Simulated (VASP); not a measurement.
Set up this calculation in VASP 6.6.1, as the native input.

| Item | Value |
| --- | --- |
| Task | relaxation of cell and atoms |
| Functional | PBEsol |
| Potentials or basis | VASP PAW PBE potentials, release 64 (Co, Ge_d) |
| Cutoff | 600 eV |
| k mesh | 8 × 8 × 8 |
| Occupations | methfessel-paxton, width 0.1 eV |
| Spin | no spin polarisation |
| Further INCAR settings | ALGO = Normal; EDIFF = 1e-06; IBRION = 2; EDIFFG = -0.01; NSW = 90; ISIF = 3 |

The structure of CoGe lies in POSCAR:

```
CoGe
1.0
    4.5794746600      0.0000000000      0.0000000000
    0.0000000000      4.5794746600      0.0000000000
    0.0000000000      0.0000000000      4.5794746600
Co Ge
4 4
Direct
    0.1368306200      0.1368306200      0.1368306200
    0.3631693800      0.8631693800      0.6368306200
    0.6368306200      0.3631693800      0.8631693800
    0.8631693800      0.6368306200      0.3631693800
    0.8398082100      0.8398082100      0.8398082100
    0.6601917900      0.1601917900      0.3398082100
    0.3398082100      0.6601917900      0.1601917900
    0.1601917900      0.3398082100      0.6601917900
```

The cell is a database's computed one.

These files were run (other wordings do the same):

INCAR

```
  PREC = Accurate
  ENCUT = 600
  EDIFF = 1E-6
  ISMEAR = 1
  SIGMA = 0.1
  LREAL = F
  LASPH = T
  NELM = 80
  ALGO = Normal
  ISIF = 3
  LWAVE = F
  LCHARG = F
  GGA = PS
  IBRION = 2
  NSW = 90
  EDIFFG = -0.01
  KPAR = 4
```

KPOINTS

```
regular mesh
0
Gamma
  8 8 8
```

Potentials or basis: VASP PAW PBE potentials, release 64 (Co, Ge_d).

The run is started by

```console
$ cat potpaw_PBE.64/Co/POTCAR potpaw_PBE.64/Ge_d/POTCAR > POTCAR
$ mpirun -np 4 vasp_std > vasp.out
```

It gave:

The relaxed volume is 11.92 Å³/atom and the relaxed cell is a = 4.569 Å, b = 4.569 Å, c = 4.569 Å, α = 90.00°, β = 90.00°, γ = 90.00°. The space group after relaxing (to 0.05 Å) is P2_13 (No. 198). The energy gained by relaxing is 0.4 meV/atom, the ionic steps are 6 and the pressure after relaxing is 0.0 GPa. The largest force after relaxing is 0.009 eV/Å and the band gap on the k mesh is none (metal or under the smearing width).

Caveat: the PAW data sets were made with another functional, which shifts forces and pressure a little.

Wall time 3.2 min on 4 MPI ranks on Intel(R) Xeon(R) 6975P-C (Granite Rapids) (shared host), peak memory 0.39 GiB a rank.
